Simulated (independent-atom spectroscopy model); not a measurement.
## LiHg₃: electron-excited X-ray lines

Material: LiHg₃, density 11.636 g/cm³ (from a DFT-relaxed cell). Line intensities are computed for a thin foil, without absorption or detector efficiency. Only a fixed set of main lines is modelled (Kα, Kβ; from Sc Lℓ, Lη, Lα, Lβ1-4,6,15, Lγ1-3; from Gd Mα and Mβ, which are rough), and Siegbahn partners within 80 eV are merged at their weighted mean. Lines under 0.5 % are left out.

Conditions: 100 keV beam, spectrum up to 20 keV.

Peaks as energy (keV) (assignment, relative intensity): 2.195 (Hg Mα1,2, 100.0), 2.281 (Hg Mβ, 53.2), 8.722 (Hg Lℓ, 2.8), 9.899 (Hg Lα2, 5.6), 9.989 (Hg Lα1, 49.4), 10.647 (Hg Lη, 0.51), 11.481 (Hg Lβ6, 0.69), 11.561 (Hg Lβ4, 2.4), 11.824 (Hg Lβ1, 18.9), 11.923 (Hg Lβ2,15, 10.3), 11.992 (Hg Lβ3, 2.8), 13.830 (Hg Lγ1, 3.8), 14.158 (Hg Lγ2, 0.62), 14.262 (Hg Lγ3, 0.76).

No peak is listed for Li: its lines are not excited, lie outside the range or fall under the cut.
